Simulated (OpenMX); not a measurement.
**CaS (Oldhamite) under changes of volume**

One of the cells (23.439 Å³/atom); the others are scaled copies at fixed shape and fractional positions:

```
Ca S
1.0
     0.00000    2.86183    2.86183
     2.86183    0.00000    2.86183
     2.86183    2.86183    0.00000
Ca S
1 1
Direct
  0.00000 0.00000 0.00000
  0.50000 0.50000 0.50000
```

```yaml
Program: OpenMX 3.8.5
Functional: PBE
Potentials_or_basis: OpenMX 2013 PBE set, Ca9.0-s3p2d1, S7.0-s2p2d1f1, fixed grid of 35 × 35 × 35 points
k_mesh: 9 × 9 × 9
Occupations: fermi-dirac, width 0.05 eV
Spin: no spin polarisation
```

```csv
volume (Å³/atom),energy over the lowest point (meV/atom),gap on the mesh (eV)
21.600,?,?
22.060,14.35,2.20
22.519,5.87,2.25
23.439,0.00,2.34
23.898,1.90,2.38
24.358,6.66,2.41
```

What does the run at 21.600 Å³/atom give?

Energy over the lowest point 27.21 meV/atom; gap on the mesh 2.15 eV.

Worked out: A Birch-Murnaghan fit of order 3 (a polynomial in V^(-2/3)) to the other rows has its minimum at 23.38 Å³/atom with B0 = V·E''(V) = 56 GPa and B' = 4.1. It gives 27.07 meV/atom at 21.600 Å³/atom, against the run's 27.21. A straight line through the other rows of the gap, of slope 2.15 eV per unit of ln V, extrapolates to 2.16 eV, against the run's 2.15.

Energies are extrapolated to zero smearing.

Caveats: an odd mesh through Γ misses points on the zone boundary, where band edges often lie; the basis of atomic orbitals isn't converged, which shifts pressures, moduli and gaps.

Run times: 6 timed runs behind this (PBE single point; inputs of 2 atoms) needed 75 to 93 s of wall time each (median 78 s), on one thread of Arm Neoverse V1. Launch command: `openmx CaS.dat -nt 1 > CaS.std`. The hosts were shared with other jobs.
